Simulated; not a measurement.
Crystal: CuF2.

```xyz
3
Lattice="-1.8664 1.8664 5.9669 1.8664 -1.8664 5.9669 1.8664 1.8664 -5.9669" Properties=species:S:1:pos:R:3 pbc="T T T"
Cu    0.0000    0.0000    0.0000
F     1.8664    0.0000    0.0000
F     0.0000    1.8664    0.0000
```

The cell comes from a database or a generator and needn't be the stable form of this composition.

Base run:

```yaml
Program: an electronic-structure code
Functional: LDA
Potentials_or_basis: all-electron LAPW, scalar-relativistic
Cutoff: 459 eV (chosen from the basis error)
Basis_error_allowed: 0.002 eV/atom
k_mesh: 10 × 10 × 10
Occupations: fermi-dirac, width 0.05 eV
Spin: no spin polarisation
```

Its results: pressure -3.3 GPa.

**Question.** The run is repeated on the same cell with these changes: functional from LDA to r2SCAN. What comes out?

**Answer.** Pressure -1.2 GPa.

Caveats: an odd number of electrons without spin polarisation forces a metal; a magnetic or distorted state may lie lower; the run has no spin polarisation.

Wall-clock times with 3 atoms in the input: LDA band structure, 49 s; r2SCAN band structure, 57 s. They ran on 2 threads of Arm Neoverse V2. This isn't a like-for-like benchmark. The hosts were shared with other jobs. The program was a development build.
